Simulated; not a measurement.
# Zr2Cu: LAPW beside PAW, part 2 of 2

Aim: solve Zr2Cu at one geometry with LAPW, all electrons, PAW with frozen cores and all-electron PAW on datasets made for the crystal, and see where they agree.

DFT LDA; a database cell (COD). «Crystal datasets» are all-electron PAW datasets made for this crystal. The steps go on from the part before.

## (3) PAW with frozen cores

Input file input.yaml:

```yaml
crystal:
  lattice:
    - [-1.6102, 1.6102, 5.5916]
    - [1.6102, -1.6102, 5.5916]
    - [1.6102, 1.6102, -5.5916]
  atoms:
    - { symbol: Zr, position: [0.34, 0.34, 0.0] }
    - { symbol: Zr, position: [0.66, 0.66, 0.0] }
    - { symbol: Cu, position: [0.0, 0.0, 0.0] }
kpoints:
  mp_grid: { grid: [14, 14, 14] }
  band_path:
    path:
      - [0.0, 0.0, 0.0]
      - [0.0, 0.0, 0.5]
      - [0.25, 0.25, 0.25]
      - [0.0, 0.5, 0.0]
      - [0.0, 0.0, 0.0]
      - [0.5, 0.5, -0.5]
      - [0.2707313441, 0.7292686559, -0.2707313441]
      - [-0.2707313441, 0.2707313441, 0.2707313441]
      - [0.0, 0.0, 0.0]
    npoints: 14
scf:
  occupations: { method: fermi_dirac, width: 0.05 }
hamiltonian:
  xc: lda
  pseudopotentials: { kind: paw }
output:
  forces: true
  stress: true
  eigenvalues: true
  efg: { contact_densities: true }
  populations: true
  bader: true
  dos: { projected: true, de: 0.2, e_range: [-14, 8] }
  write_density: true
  write_potential: true
  elf: true
  volumetric_format: npy
```

Command:

```
$ dft run input.yaml --threads 1 --pin off --max-ram 4096MiB --backend cpu --events-out ev --progress --plain --runs-dir out
```

The log of the run:

```text
basis.fft_grid_basis auto: the FFT boxes are laid along the combinations [[1, -1, 0], [0, 1, 0], [1, 0, 1]] of the cell's own vectors, 4.554, 6.038 and 3.220 Å long. The dense box has 32×45×24 points. Along the cell's own vectors, as sized, it would have 45×45×45, 2.64 times as many. Of the 16 symmetry operations that the crystal satisfies within crystal.symmetry.tolerance (time reversal apart; of a slab, those that keep its plane) the dense box along the cell's own vectors carries 16, and the one as laid loses 14 of those. basis.fft_grid_basis: typed keeps the cell's own vectors: state it where this run's energies or levels are differenced outside the engine with another run's, or held beside a run that keeps those vectors. Those combinations have planes normal to reciprocal vector 3, as the cell's own vectors have. Each planar average written beside output.write_density, output.write_potential has a row for each plane of the box: 24. The volumetric files lie along those combinations, not along the cell's own vectors: a cube or XSF file states them, and fields.json those of NumPy files.
Zr: output.efg is read without spin–orbit coupling, which moves field gradients at and beside such atoms by some per cent and up to a factor of two; PAW files take it under magnetization.noncollinear and magnetization.spin_orbit
Engine: dft
Pseudopotentials: kind: paw
Pseudopotential: Zr, paw, valence charge 12, recommended cutoff 420 eV (normal)
Pseudopotential: Cu, paw, valence charge 19, recommended cutoff 420 eV (normal)
Functional definition: SPW92
  exchange = slater_x
  correlation = pw_c
Crystal: 3 atoms, lattice volume = 57.990 Å³
Basis set: ecut = 420 eV, 1111 PW (Γ), FFT grids on a1−a2, a2, a1+a3
Bands: 26, of which v1, the nominal top of the filled ones, is band 22 counted from 1 (21 counted from 0)
Symmetry: 16 space group operations
Space group: I4/mmm (ITA 139), of the structure as read, at distance tolerance 3.9e-5 Å
k-points: 244 of 2744
Non-local potential: Zr, projectors of the file, l = 0: 3, l = 1: 2, l = 2: 2, l = 3: 2
Non-local potential: Cu, projectors of the file, l = 0: 3, l = 1: 2, l = 2: 3, l = 3: 1
PAW form: soft (Blöchl's): semilocal exchange-correlation on the pseudo side does not see the compensation charge
PAW frozen core: Zr, regenerated for the run's functional, and the local potential with it (the file was generated under x = pbe(κ = 0.804, μ = 0.2195149727645171), c = pbe(β = 0.06672455060314922))
PAW frozen core: Cu, regenerated for the run's functional, and the local potential with it (the file was generated under x = pbe(κ = 0.804, μ = 0.2195149727645171), c = pbe(β = 0.06672455060314922))
PAW one-centre angular grid: Zr, 590 points (default); XC on 64 Gauss nodes
PAW one-centre angular grid: Cu, 590 points (default); XC on 64 Gauss nodes
Initial density: superposition of atomic densities (neutral atoms: chi_scale 0, normalization atom), corrected by the library's trained network
Initial wavefunctions: pseudopotential atomic-orbital guess
Functional: x = slater, c = lda
SCF iter   1: F=—  HF=-14710.914273 eV  |F-HF|=—  |Δ(HF+E_count)|=         —  Δρ=1.29e-2  dr2=4.67e-2  ethr=1.77e-3  ⟨swp⟩=4.1  Hψ=21735  notcnv=0
preconditioner: auto → Kerker (q_TF=auto, 2.596 Å⁻¹)  [metal: Δε(μ)=0.029 eV  Ē_g=4.033 eV  σ=0.050 eV  W_gap=0.14  n_scr=20 (ndim 8)  ℏωp=21.3 eV  f_vac=0.000  D(μ)=1.82/eV (n_scr^D=12)]
SCF iter   2: F=—  HF=-14710.907419 eV  |F-HF|=—  |Δ(HF+E_count)|=   6.85e-3  Δρ=3.46e-3  dr2=3.06e-3  ethr=1.09e-4  ⟨swp⟩=2.0  Hψ=11447  notcnv=0
SCF iter   3: F=—  HF=-14710.907013 eV  |F-HF|=—  |Δ(HF+E_count)|=   4.06e-4  Δρ=2.22e-3  dr2=1.22e-3  ethr=7.12e-6  ⟨swp⟩=2.0  Hψ=8567  notcnv=0
SCF iter   4: F=—  HF=-14710.906944 eV  |F-HF|=—  |Δ(HF+E_count)|=   6.93e-5  Δρ=2.82e-4  dr2=4.00e-5  ethr=2.84e-6  ⟨swp⟩=2.2  Hψ=10624  notcnv=0
SCF iter   5: F=—  HF=-14710.906937 eV  |F-HF|=—  |Δ(HF+E_count)|=   6.16e-6  Δρ=7.32e-5  dr2=3.07e-6  ethr=9.31e-8  ⟨swp⟩=2.0  Hψ=7360  notcnv=0
SCF iter   6: F=—  HF=-14710.906937 eV  |F-HF|=—  |Δ(HF+E_count)|=   3.16e-9  Δρ=2.00e-5  dr2=2.06e-7  ethr=7.14e-9  ⟨swp⟩=2.0  Hψ=7911  notcnv=0
SCF iter   7: F=-14710.906937 eV  HF=-14710.906937 eV  |F-HF|=4.82e-8  |Δ(HF+E_count)|=   2.88e-9  Δρ=6.96e-6  dr2=3.54e-8  ethr=2.33e-10  ⟨swp⟩=7.1  Hψ=37645  notcnv=0
SCF 1 converged in 7 iterations: F = -14710.906937 eV  dr2 = 3.54e-8
NSCF: frozen V_eff on 113 k-points
SCF converged after 7 iterations
Free energy (F): -14710.906937 eV
Harris-Foulkes:  -14710.906937 eV  (|F-HF|=4.82e-8)
Internal energy: -14710.891695 eV  (E = F + TS)
E sigma→0 (E₀):  -14710.899316 eV
Entropy (-TS):   -0.015242 eV (-5.081 meV/atom)
Fermi energy:    14.419401 eV
--- Per-component energies (eV) ---
  E_band       = -591.053085
  E_kinetic    = 966.940932
  E_local      = -6385.443591  (includes V_loc(G=0)·N_el)
  E_nonlocal   = 559.931369
  E_hartree    = 2689.649240
  E_xc         = -409.792976
  E_vxc        = -496.429210  (∫ρ·V_xc dr)
  E_paw        = -7289.455972  (= ΣΔE_a)
  E_vpaw       = -615.365930  (= ΣTr[D̂ρ^β])
  E_aug_tail   = 0.000257  (compensation charges beyond the density's cutoff)
  E_ewald      = -4843.911416
  E_core_change = 1.190462  (= ΣΔE_core)
  E_smearing   = -0.015242  (= −TS)
  E_closure    = -0.000000  (closes the sum)
  Σ components = -14710.906937   (vs F -14710.906937, Δ=0.00e0)
--- Forces (eV/Å), atoms counted from 1 ---
  atom   1  Zr     0.00000000     0.00000000     1.02718368
  atom   2  Zr     0.00000000     0.00000000    -1.02718368
  atom   3  Cu     0.00000000     0.00000000    -0.00000000
  max |Σ_I F_I| component: 4.73e-30 eV/Å
--- Stress (GPa, compression-positive) ---
       -6.127154       0.000000       0.000000
        0.000000      -6.127154       0.000000
        0.000000      -0.000000      -5.840676
  P = ⅓ Tr σ = -6.0317 GPa (-60.317 kbar)
--- PAW observables at the nuclei: V_zz in 10²¹ V/m², potentials from the cell's mean, atoms counted from 1 ---
  atom   1  Zr V_zz =    +0.681565   η = 0.0000   by run symmetry: allowed
            electrostatic potential = -5928.794985 V   contact ρ = 488392.691299 e/Å³
  atom   2  Zr V_zz =    +0.681565   η = 0.0000   by run symmetry: allowed
            electrostatic potential = -5928.794985 V   contact ρ = 488392.691299 e/Å³
  atom   3  Cu V_zz =    -3.268698   η = 0.0000   by run symmetry: allowed
            electrostatic potential = -3760.481229 V   contact ρ = 146793.020565 e/Å³
--- Band table (eV; the first three rows and the last of 244) ---
  k-point 0: bands = ["-97.7185", "-55.5455", "-55.5455", "-55.4788", "-34.3257", "-34.1453", "-12.7009", "-12.2418", "-12.2418", "-11.9978", "-11.9280", "-11.9280", "7.6630", "10.7085", "10.7578", "11.2027", "11.3383", "11.3383", "11.4695", "12.3965", "13.9229", "14.8629", "16.0902", "16.0902", "17.0983", "17.2580"]
  k-point 1: bands = ["-97.7185", "-55.5457", "-55.5457", "-55.4788", "-34.3169", "-34.1451", "-12.6928", "-12.2809", "-12.2692", "-11.9712", "-11.9621", "-11.9459", "7.8552", "10.7388", "10.8129", "11.1949", "11.3034", "11.4403", "11.5257", "12.5455", "13.8250", "14.8746", "15.8174", "16.0024", "16.2705", "17.2068"]
  k-point 2: bands = ["-97.7185", "-55.5460", "-55.5460", "-55.4787", "-34.2924", "-34.1445", "-12.6738", "-12.3527", "-12.3454", "-12.0511", "-11.9959", "-11.9340", "8.3956", "10.8294", "10.9534", "11.1682", "11.2286", "11.3481", "12.0347", "12.9223", "13.5410", "14.8676", "15.4284", "15.7550", "15.8249", "16.6412"]
  k-point 243: bands = ["-97.7186", "-55.5455", "-55.5455", "-55.4788", "-34.3192", "-34.1520", "-12.6005", "-12.2483", "-12.2483", "-12.1080", "-11.9209", "-11.9209", "8.6991", "9.8491", "10.4874", "10.5627", "11.3403", "11.3403", "11.4734", "12.7471", "13.3240", "14.6931", "15.3764", "15.3764", "17.5586", "17.8263"]
--- Löwdin populations: 3 sites ---
  site symbol       q [e]
     0     Zr     12.0208
     1     Zr     12.0208
     2     Cu     18.6663
  spilling = 0.006791 (of n_electrons = 43.000000)
--- Bader charges: 3 sites ---
  site symbol  charge [e]  shift [e] shared [e]
     0     Zr      0.5440     0.0000     0.5034
     1     Zr      0.5439     0.0000     0.5034
     2     Cu     -1.0065     0.0000    -1.0068
  maxima off the nuclei: 2, with 0.0814 electrons
  on the straight line to a nucleus their density falls by 1.5e-3 of itself; PAW files or a low cutoff
  can make one that falls by little (a run on other files and one at a higher cutoff tell): if they did, read the shared
  charge, to which what the maxima have on the atom's side is counted
  estimated error of the sums over rays = 5.5e-4 e
```

Wall time 55 s (1 thread of Arm Neoverse V1, shared host); peak memory 0.57 GiB.

This run gives: pressure -6.03 GPa; no gap; largest force 1.027 eV/Å; Vzz Zr1 0.68 (η = 0.00), Cu3 -3.27 (η = 0.00) (10²¹ V/m²).

The fields are shown in the conventional cell of this run's space group, carried over from its grid by interpolation.

Density in a lattice plane of the grid's cell (edges 3.22 and 11.18 Å, at 0.000 of the third edge), which holds Zr and Cu.

Ten even steps from ' ' (0.11 e/Å³) to '@' (69.88 e/Å³):
```
            
            
            
            
            
            
            
            
            
            
            
            
            
            
            
            
            
            
            
@@..      ..
```
Columns run along the first of these edges and rows up along the second, over one cell in 6 and 20 even steps from the bottom left corner. Atoms in the plane (fractional): Zr at (0.00, 0.34), Zr at (0.00, 0.66), Cu at (0.00, 0.00).

ELF in the same plane.

Ten even steps from ' ' (0.10) to '@' (0.93):
```
::....--....
..::::..::::
++==::..::==
----++++++--
::..==%%==..
####..++..##
  %%......%%
%%**  ..  **
    ::--::  
..::--::--::
    ::--::  
%%**  ..  **
  %%......%%
####..++..##
::..==%%==..
----++++++--
++==::..::==
..::::..::::
::....--....
@@--..::..--
```
Columns run along the first of these edges and rows up along the second, over one cell in 6 and 20 even steps from the bottom left corner. Atoms in the plane (fractional): Zr at (0.00, 0.34), Zr at (0.00, 0.66), Cu at (0.00, 0.00).

Both are smooth fields of the valence electrons: close to the nuclei they are not physical.

Maxima of ELF outside the ion cores: 0.80 between the atoms, 1.8 Å from Zr.

## (4) All-electron PAW on datasets made for the crystal

input.yaml, as its differences from that of step 3:

```diff
@@ -22,3 +22,3 @@
       - [0.0, 0.0, 0.0]
-    npoints: 14
+    npoints: 8
 scf:
@@ -27,3 +27,3 @@
   xc: lda
-  pseudopotentials: { kind: paw }
+  pseudopotentials: { kind: all_electron, datasets: crystal }
 output:
@@ -33,8 +33 @@
   efg: { contact_densities: true }
-  populations: true
-  bader: true
-  dos: { projected: true, de: 0.2, e_range: [-14, 8] }
-  write_density: true
-  write_potential: true
-  elf: true
-  volumetric_format: npy
```

Command:

```
$ dft run input.yaml --threads 1 --pin off --max-ram 4096MiB --backend cpu --events-out ev --progress --plain --runs-dir out
```

The log of the run, shortened:

```text
[...]
band count auto-derived: 27 (N_el = 35.0; filled up to band 18; 22 by the electrons, moments and atoms)
Zr: output.efg is read without spin–orbit coupling, which moves field gradients at and beside such atoms by some per cent and up to a factor of two; PAW files take it under magnetization.noncollinear and magnetization.spin_orbit
[...]
[... 1 set-up line as earlier in the session ...]
Pseudopotential: Zr, paw, valence charge 12, recommended cutoff 240 eV (normal), Koelling and Harmon's equation, gaussian nucleus
Pseudopotential: Cu, paw, valence charge 19, recommended cutoff 240 eV (normal), Koelling and Harmon's equation, gaussian nucleus
[... 1 set-up line as earlier in the session ...]
[...]
Crystal: 3 atoms, lattice volume = 57.990 Å³
Basis set: ecut = 240 eV, 487 PW (Γ), FFT grids on a1+a3, a2+a3, a3
Bands: 27, of which v1, the nominal top of the filled ones, is band 18 counted from 1 (17 counted from 0)
[...]
  atom   3  Cu    -0.00000000     0.00000000     0.00000000
[...]
--- Stress (GPa, compression-positive) ---
       -6.112669       0.000000       0.000000
        0.000000      -6.112669       0.000000
       -0.000000       0.000000      -5.830165
  P = ⅓ Tr σ = -6.0185 GPa (-60.185 kbar)
  It holds what live shells' own plane waves past their cutoff add
--- PAW observables at the nuclei: V_zz in 10²¹ V/m², potentials from the cell's mean, atoms counted from 1 ---
  atom   1  Zr V_zz =    +0.682075   η = 0.0000   by run symmetry: allowed
            electrostatic potential = -5924.701583 V   contact ρ = 488449.554820 e/Å³
  atom   2  Zr V_zz =    +0.682075   η = 0.0000   by run symmetry: allowed
            electrostatic potential = -5924.701583 V   contact ρ = 488449.554820 e/Å³
  atom   3  Cu V_zz =    -3.346232   η = 0.0000   by run symmetry: allowed
            electrostatic potential = -3757.452389 V   contact ρ = 146862.295378 e/Å³
--- Band table (eV; the first three rows and the last of 244) ---
[... band rows left out ...]
[...]
```

Wall time 84 s (1 thread of Arm Neoverse V1, shared host); peak memory 1.1 GiB.

Result: pressure -6.02 GPa; no gap; largest force 1.029 eV/Å; Vzz Zr1 0.68 (η = 0.00), Cu3 -3.35 (η = 0.00) (10²¹ V/m²).

| atom | contact density (e/Å³) |
| --- | --- |
| Zr1 | 488449.6 |
| Cu3 | 146862.3 |

## (5) The methods compared

| method | pressure (GPa) | largest force (eV/Å) | Vzz Zr1 (10²¹ V/m²) | Vzz Cu3 (10²¹ V/m²) | SCF cycles, by the record's count |
| --- | --- | --- | --- | --- | --- |
| LAPW | -6.02 | 1.030 | – | – | 14 |
| PAW | -6.03 | 1.027 | 0.68 | -3.27 | 7 |
| crystal datasets | -6.02 | 1.029 | 0.68 | -3.35 | 14 |

## (6) What came out

This closing draws on all 2 parts.

```
         quantity                                               value
         pressure   LAPW -6.02, PAW -6.03, crystal datasets -6.02 GPa
       gap (LAPW)                                                none
    largest force  LAPW 1.030, PAW 1.027, crystal datasets 1.029 eV/Å
highest ELF (PAW)                                0.80, 1.85 Å from Zr
```

What this shows: At this geometry the cell is under tension of 6.0 GPa, so it would shrink if let go. With 75 electrons in the bands of a cell, and no spin, a band must be partly filled: it is a metal at this level. Zr 4d carries the largest share, 83 %, of the projected states within 0.3 eV of the Fermi level. The projection holds only the free atom's occupied shells (Zr 5s, Zr 4d, Cu 4s, Cu 3d in this range). The field gradient at Cu3, the largest by crystal datasets, is -3.27 by PAW and -3.35 by crystal datasets (10²¹ V/m²), within 5 %. No spin–orbit coupling: at heavy atoms the gradients can be off by tens of per cent for that reason. In pressure, PAW differs from LAPW by -0.01 GPa. The forces differ by at most 3 meV/Å in a component, on a largest force of 1.030 eV/Å. The price, with the outputs that each input asks for: 3.6 min for LAPW against 55 s for PAW, about 4 to one.
